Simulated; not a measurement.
# Cd (Im-3m): settings compared, part 3 of 3

Earlier steps stand in the parts before.

## 6. Relaxation of cell and atoms, revPBE

File input.yaml:

```yaml
crystal:
  lattice:
    - [-1.784322, 1.784322, 1.784322]
    - [1.784322, -1.784322, 1.784322]
    - [1.784322, 1.784322, -1.784322]
  atoms:
    - { symbol: Cd, position: [0.0, 0.0, 0.0] }
hamiltonian:
  xc: revpbe
  pseudopotentials: { kind: paw }
kpoints:
  mp_grid: { grid: [10, 10, 10] }
scf:
  occupations: { method: fermi_dirac, width: 0.05 }
output:
  forces: true
  stress: true
  eigenvalues: true
relax:
  f_tol: 0.01
  max_steps: 40
  cell: { stress_tol: 0.05 }
```

Potentials or basis: built-in PAW.

Command:

```bash
$ dft run input.yaml --threads 2 --pin off --max-ram 5632MiB --backend cpu --events-out ev --progress --plain --runs-dir out
```

Standard output:

```text
Warning: RAYON_NUM_THREADS=2 ignored (pool sized by the plan → 2); use --threads N
Engine: dft, x86_64-unknown-linux-gnu
Pseudopotentials: kind: paw
Pseudopotential: Cd, paw, valence charge 20, recommended cutoff 420 eV (normal), Cd.paw
Functional definition: revPBE
  parameter kappa = 1.245
  parameter beta = 0.06672455060314922
  exchange = pbe_x(kappa = kappa, mu = beta*pi^2/3)
  correlation = pbe_c(beta = beta)
Crystal: 1 atoms, lattice volume = 22.724 Å³
Basis set: ecut = 420 eV, 429 PW (Γ), exchange–correlation on 48×48×48 points (8 copies of the dense FFT grid, shifted against one another)
Bands: 14, of which v1, the nominal top of the filled ones, is band 10 counted from 1 (9 counted from 0)
Symmetry: 48 space group operations
Space group: Im-3m (ITA 229), of the structure as read, at distance tolerance 2.8e-5 Å
k-points: 47 of 1000
Non-local potential: Cd, projectors of the file, l = 0: 3, l = 1: 2, l = 2: 2, l = 3: 1
PAW form: soft (Blöchl's): semilocal exchange-correlation on the pseudo side does not see the compensation charge
PAW frozen core: Cd, regenerated for the run's functional, and the local potential with it (the file was generated under x = pbe(κ = 0.804, μ = 0.2195149727645171), c = pbe(β = 0.06672455060314922))
PAW one-centre angular grid: Cd, 590 points (default); XC on 64 Gauss nodes
Initial density: superposition of atomic densities (neutral atoms: chi_scale 0, normalization atom), corrected by the library's trained network
Initial wavefunctions: pseudopotential atomic-orbital guess
Functional: x = revpbe(κ = 1.245, μ = 0.2195149727645171), c = pbe(β = 0.06672455060314922)
SCF iter   1: F=—  HF=-8260.257666 eV  |F-HF|=—  |Δ(HF+E_count)|=         —  Δρ=3.14e-3  dr2=1.85e-3  ethr=1.77e-3  ⟨swp⟩=5.5  Hψ=3385  notcnv=0
preconditioner: auto → Kerker (q_TF=auto, 2.671 Å⁻¹)  [metal: Δε(μ)=0.015 eV  Ē_g=16.354 eV  σ=0.050 eV  W_gap=0.07  n_scr=12 (ndim 8)  ℏωp=27.0 eV  f_vac=0.000  D(μ)=0.79/eV (n_scr^D=12)]
SCF iter   2: F=—  HF=-8260.257282 eV  |F-HF|=—  |Δ(HF+E_count)|=   3.85e-4  Δρ=1.04e-3  dr2=2.21e-4  ethr=9.23e-6  ⟨swp⟩=2.4  Hψ=1386  notcnv=0
SCF iter   3: F=—  HF=-8260.257238 eV  |F-HF|=—  |Δ(HF+E_count)|=   4.34e-5  Δρ=3.38e-4  dr2=1.37e-5  ethr=1.10e-6  ⟨swp⟩=2.3  Hψ=927  notcnv=0
SCF iter   4: F=—  HF=-8260.257219 eV  |F-HF|=—  |Δ(HF+E_count)|=   1.88e-5  Δρ=4.30e-5  dr2=2.01e-7  ethr=6.86e-8  ⟨swp⟩=2.6  Hψ=1025  notcnv=0
iter 5 did not close the SCF: its close was put off for the readings that it lacked (scf_convergence_deferred on its scf_iter line)
SCF iter   5: F=-8260.257220 eV  HF=-8260.257220 eV  |F-HF|=8.57e-9  |Δ(HF+E_count)|=   1.83e-7  Δρ=6.86e-6  dr2=5.65e-9  ethr=1.00e-9  ⟨swp⟩=2.7  Hψ=1079  notcnv=0
SCF iter   6: F=-8260.257220 eV  HF=-8260.257220 eV  |F-HF|=1.02e-10  |Δ(HF+E_count)|=   9.13e-9  Δρ=1.87e-6  dr2=4.26e-10  ethr=2.83e-11  ⟨swp⟩=1.9  Hψ=1930  notcnv=0
SCF 1 converged in 6 iterations: F = -8260.257220 eV  dr2 = 4.26e-10
relax step   1: F+E_penalty+E_count = -8260.25721954 eV  Δ(F+E_penalty+E_count) = +0.000e0 eV  max|allowed force component| = 0.000e0 eV/Å  Δτ_max = 0.0000 Å  P = +2.864 GPa  Ω = 22.724 Å³  (6 SCF iters, dr2 threshold 1.00e-7 eV, accepted)
Crystal: 1 atoms, lattice volume = 24.089 Å³
Basis set: ecut = 420 eV, 459 PW (Γ), exchange–correlation on 48×48×48 points (8 copies of the dense FFT grid, shifted against one another)
Initial density: handed on by an earlier stage of this run
Initial wavefunctions: those handed on with the density
[... 19 lines left out ...]
Crystal: 1 atoms, lattice volume = 24.661 Å³
iter 1 solved again at ethr=1.47e-8 eV; its pass at ethr=3.10e-3 eV (dr2=2.95e-6 eV) is discarded
SCF iter   1: F=—  HF=-8260.272618 eV  |F-HF|=—  |Δ(HF+E_count)|=         —  Δρ=1.07e-4  dr2=3.46e-6  ethr=1.47e-8  ⟨swp⟩=2.1  Hψ=4419  notcnv=0
preconditioner: auto → none  [insulator: Δε(μ)=0.174 eV  Ē_g=15.737 eV  σ=0.050 eV  W_gap=0.60  n_scr=12 (ndim 8)  ℏωp=25.9 eV  f_vac=0.000  D(μ)=0.60/eV (n_scr^D=0)  ε∞_Penn≈3.7]
SCF iter   2: F=—  HF=-8260.272617 eV  |F-HF|=—  |Δ(HF+E_count)|=   8.93e-7  Δρ=4.91e-5  dr2=2.91e-7  ethr=1.47e-8  ⟨swp⟩=2.1  Hψ=926  notcnv=0
SCF iter   3: F=—  HF=-8260.272617 eV  |F-HF|=—  |Δ(HF+E_count)|=   4.49e-8  Δρ=1.68e-5  dr2=5.94e-8  ethr=1.45e-9  ⟨swp⟩=2.8  Hψ=1259  notcnv=0
SCF iter   4: F=-8260.272617 eV  HF=-8260.272617 eV  |F-HF|=1.78e-9  |Δ(HF+E_count)|=   1.33e-8  Δρ=6.43e-6  dr2=8.11e-9  ethr=9.42e-11  ⟨swp⟩=3.7  Hψ=1835  notcnv=0
SCF 4 converged in 4 iterations: F = -8260.272617 eV  dr2 = 8.11e-9
relax step   4: F+E_penalty+E_count = -8260.27261698 eV  Δ(F+E_penalty+E_count) = +4.825e-6 eV  max|allowed force component| = 0.000e0 eV/Å  Δτ_max = 0.0000 Å  P = +0.004 GPa  Ω = 24.661 Å³  energy of the carried Pulay correction = -7.076e-4 eV  (4 SCF iters, dr2 threshold 1.88e-8 eV, accepted)
Initial wavefunctions: pseudopotential atomic-orbital guess (no wavefunctions were taken with the density)
iter 1 solved again at ethr=9.98e-9 eV; its pass at ethr=3.10e-3 eV (dr2=2.00e-6 eV) is discarded
SCF iter   1: F=—  HF=-8260.273214 eV  |F-HF|=—  |Δ(HF+E_count)|=         —  Δρ=1.98e-4  dr2=1.71e-6  ethr=9.98e-9  ⟨swp⟩=3.2  Hψ=5196  notcnv=0
preconditioner: auto → none  [insulator: Δε(μ)=0.174 eV  Ē_g=15.735 eV  σ=0.050 eV  W_gap=0.60  n_scr=12 (ndim 8)  ℏωp=25.9 eV  f_vac=0.000  D(μ)=0.60/eV (n_scr^D=0)  ε∞_Penn≈3.7]
SCF iter   2: F=—  HF=-8260.273214 eV  |F-HF|=—  |Δ(HF+E_count)|=   3.08e-7  Δρ=8.58e-5  dr2=4.25e-7  ethr=8.56e-9  ⟨swp⟩=2.0  Hψ=1034  notcnv=0
SCF iter   3: F=—  HF=-8260.273215 eV  |F-HF|=—  |Δ(HF+E_count)|=   3.21e-7  Δρ=3.07e-5  dr2=8.21e-8  ethr=2.12e-9  ⟨swp⟩=2.0  Hψ=926  notcnv=0
SCF iter   4: F=—  HF=-8260.273215 eV  |F-HF|=—  |Δ(HF+E_count)|=   9.82e-9  Δρ=4.77e-6  dr2=1.24e-9  ethr=4.10e-10  ⟨swp⟩=2.0  Hψ=1077  notcnv=0
SCF iter   5: F=-8260.273215 eV  HF=-8260.273215 eV  |F-HF|=7.28e-12  |Δ(HF+E_count)|=   3.56e-9  Δρ=1.35e-7  dr2=1.94e-12  ethr=1.00e-12  ⟨swp⟩=3.7  Hψ=2769  notcnv=0
SCF 5 converged in 5 iterations: F = -8260.273215 eV  dr2 = 1.94e-12
relax step   5: F+E_penalty+E_count = -8260.27321470 eV  Δ(F+E_penalty+E_count) = -5.977e-4 eV  max|allowed force component| = 0.000e0 eV/Å  Δτ_max = 0.0000 Å  P = -0.016 GPa  Ω = 24.661 Å³  stress off target by 1.58e-2 GPa  SCF on the basis re-selected at this cell (its energy is not comparable with the rows above)  (5 SCF iters)
basis re-selected at this cell: Δ(F+E_penalty+E_count) = -5.977e-4 eV, ΔP = -0.019 GPa vs the last step (what re-selecting the basis moved, of the pressure what is left beyond the Pulay correction that the steps carried, after the strain that the cell walked since its last selection, with what the two solves' SCF thresholds leave and, on support functions, any second-order correction that the steps lacked; it is no measure of the basis error at this ecutwfc). This SCF's stress stands 1.58e-2 GPa from its target on what of the cell is left free (relax.cell.stress_tol is 5.00e-2 GPa) and its largest allowed force component is 0.00e0 eV/Å (relax.f_tol is 1.00e-2 eV/Å): within both
SCF converged after 5 iterations
Free energy (F): -8260.273215 eV
Harris-Foulkes:  -8260.273215 eV  (|F-HF|=7.28e-12)
Internal energy: -8260.268368 eV  (E = F + TS)
E sigma→0 (E₀):  -8260.270791 eV
Entropy (-TS):   -0.004847 eV (-4.847 meV/atom)
Fermi energy:    12.566682 eV
--- Per-component energies (eV) ---
  E_band       = -433.783404
  E_kinetic    = 504.367209
  E_local      = -3136.670127  (includes V_loc(G=0)·N_el)
  E_nonlocal   = 31.470109
  E_hartree    = 1463.707487
  E_xc         = -176.824993
  E_vxc        = -221.383313  (∫ρ·V_xc dr)
  E_paw        = -4088.351302  (= ΣΔE_a)
  E_vpaw       = -538.982279  (= ΣTr[D̂ρ^β])
  E_aug_tail   = 0.000013  (compensation charges beyond the density's cutoff)
  E_ewald      = -2857.886284
  E_core_change = -0.080480  (= ΣΔE_core)
  E_smearing   = -0.004847  (= −TS)
  E_closure    = 0.000000  (closes the sum)
  Σ components = -8260.273215   (vs F -8260.273215, Δ=0.00e0)
--- Forces (eV/Å), atoms counted from 1 ---
  atom   1  Cd    -0.00000000     0.00000000     0.00000000
  max |Σ_I F_I| component: 1.42e-31 eV/Å
--- Stress (GPa, compression-positive) ---
       -0.015778       0.000000      -0.000000
       -0.000000      -0.015778       0.000000
        0.000000       0.000000      -0.015778
  P = ⅓ Tr σ = -0.0158 GPa (-0.158 kbar)
--- Band table (eV; the first three rows and the last of 47) ---
  k-point 0: bands = ["-90.3986", "-51.4417", "-51.4417", "-51.4417", "3.4623", "3.4623", "3.4623", "3.9658", "3.9658", "4.4881", "26.7975", "26.7975", "26.7975", "27.1969"]
  k-point 1: bands = ["-90.3985", "-51.4438", "-51.4425", "-51.4417", "3.4381", "3.4692", "3.5359", "3.9401", "3.9665", "4.7410", "24.3545", "25.8623", "25.9893", "26.5058"]
  k-point 2: bands = ["-90.3981", "-51.4490", "-51.4446", "-51.4416", "3.3753", "3.4383", "3.7347", "3.8967", "3.9694", "5.5309", "20.6242", "24.1125", "24.2235", "25.9791"]
  k-point 46: bands = ["-90.3958", "-51.4588", "-51.4588", "-51.4588", "3.1027", "3.1027", "4.2220", "4.2220", "4.2220", "15.7658", "15.7658", "15.7658", "17.2474", "19.9727"]
--- Relaxed structure (4 steps of the walk, 4 accepted, 1 SCFs on fresh bases) ---
  F+E_penalty+E_count = -8260.27321470 eV   max|allowed force component| = 0.000e0 eV/Å   (the final SCF, on the basis selected at the relaxed cell)
  cell:  # Å, volume = 24.6610 Å³
    - [-1.8336513871989626, 1.8336513871989626, 1.8336513871989626]
    - [1.8336513871989626, -1.8336513871989626, 1.8336513871989626]
    - [1.8336513871989626, 1.8336513871989626, -1.8336513871989626]
  atoms:
    - { symbol: Cd, position: [0.0, 0.0, 0.0] }
```

Wall time 4.3 s (2 threads of Intel Xeon Platinum 8259CL at 2.50GHz (Skylake/Cascade Lake), shared host); peak memory 0.35 GiB.

What came out:

- Free energy: -8260.2732 eV
- Relaxed volume: 24.66 Å³/atom
- Relaxed cell: a = 3.176 Å, b = 3.176 Å, c = 3.176 Å, α = 109.47°, β = 109.47°, γ = 109.47°
- Space group after relaxing (to 0.05 Å): Im-3m (No. 229)
- Energy gained by relaxing: 16.0 meV/atom
- Ionic steps: 5
- Pressure after relaxing: 0.0 GPa
- Band gap on the k mesh: none (metal or under the smearing width)

The path:
```csv
step,energy change (eV),largest force (eV/Å),volume (Å³)
1,0.0000,0.0000,22.72
2,-0.0143,0.0000,24.09
3,-0.0154,0.0000,24.59
4,-0.0154,0.0000,24.66
5,-0.0160,0.0000,24.66
```

Final structure:
```
Cd
1.0
    -1.83365    1.83365    1.83365
     1.83365   -1.83365    1.83365
     1.83365    1.83365   -1.83365
Cd
1
Direct
  0.00000 0.00000 0.00000
```

Caveat: the plane-wave basis is chosen anew once the cell has moved, so the energies of steps on either side of that aren't comparable; the PAW data sets come from PBE, with cores solved anew for the run's functional, which leaves a small shift of forces and pressure.

## 7. Relaxation of cell and atoms, BLYP

input.yaml: that of step 6 with these lines changed.

```diff
@@ -8,3 +8,3 @@
 hamiltonian:
-  xc: revpbe
+  xc: blyp
   pseudopotentials: { kind: paw }
@@ -18,2 +18,6 @@
   eigenvalues: true
+  write_density: true
+  write_potential: true
+  elf: true
+  volumetric_format: npy
 relax:
```

Command:

```bash
$ dft run input.yaml --threads 2 --pin off --max-ram 5632MiB --backend cpu --events-out ev --progress --plain --runs-dir out
```

It took 5.1 s on 2 threads of Intel Xeon Platinum 8259CL at 2.50GHz (Skylake/Cascade Lake), shared host; peak memory 0.36 GiB.

It converged, with:

```yaml
Free_energy: -8270.0330 eV
Relaxed_volume: 27.84 Å³/atom
Relaxed_cell: a = 3.307 Å, b = 3.307 Å, c = 3.307 Å, α = 109.47°, β = 109.47°, γ = 109.47°
Space_group_after_relaxing_to_0.05_Å: Im-3m (No. 229)
Energy_gained_by_relaxing: 74.7 meV/atom
Ionic_steps: 5
Pressure_after_relaxing: 0.0 GPa
Band_gap_on_the_k_mesh: none (metal or under the smearing width)
```

Step by step:
```tsv
step	energy change (eV)	largest force (eV/Å)	volume (Å³)
1	0.0000	0.0000	22.72
2	-0.0649	0.0000	25.71
3	-0.0724	0.0000	26.92
4	-0.0736	0.0000	27.84
5	-0.0747	0.0000	27.84
```

Final structure:
```yaml
crystal:
  lattice:
    - [-1.90918, 1.90918, 1.90918]
    - [1.90918, -1.90918, 1.90918]
    - [1.90918, 1.90918, -1.90918]
  atoms:
    - { symbol: Cd, position: [0.00000, 0.00000, 0.00000] }
```

Levels at points of the mesh, in eV from the Fermi level:
```
              k point  band 7  band 8  band 9  band 10  band 11  band 12  band 13  band 14
   (0.00, 0.00, 0.00)   -8.73   -8.34   -8.34    -7.14    12.93    12.93    12.93    14.30
  (0.00, 0.00, -0.50)   -8.36   -8.33   -8.07    -1.33    -1.11     7.77     9.03    12.20
(-0.50, -0.50, -0.50)   -8.14   -8.14   -8.14     3.22     3.22     3.22     3.48     7.57
```

Caveat: the volume moved by over 15 %; the plane-wave basis is chosen anew once the cell has moved, so the energies of steps on either side of that aren't comparable; the PAW data sets come from PBE, with cores solved anew for the run's functional, which leaves a small shift of forces and pressure.

## 8. Overview

| level | gap on the mesh (eV) | pressure (GPa) | relaxed volume (Å³/atom) |
| --- | --- | --- | --- |
| LDA | none | 0.0 | 20.22 |
| PBE | none | 0.0 | 23.45 |
| PBEsol | none | 0.0 | 21.25 |
| RPBE | none | 0.0 | 25.16 |
| revPBE | none | 0.0 | 24.66 |
| BLYP | none | 0.0 | 27.84 |

Alike in all rows: task relaxation of cell and atoms; potentials or basis built-in PAW; no spin polarisation; cell relaxed; k mesh 10 × 10 × 10; cutoff (eV) 420; smearing fermi-dirac 0.05 eV.

Caveats: the plane-wave basis is chosen anew once the cell has moved, so the energies of steps on either side of that aren't comparable; the PAW data sets come from PBE, with cores solved anew for the run's functional, which leaves a small shift of forces and pressure (some runs); the volume moved by over 15 % (some runs).

Total energies depend on the potentials used, so only differences within one code and one set of settings carry meaning.
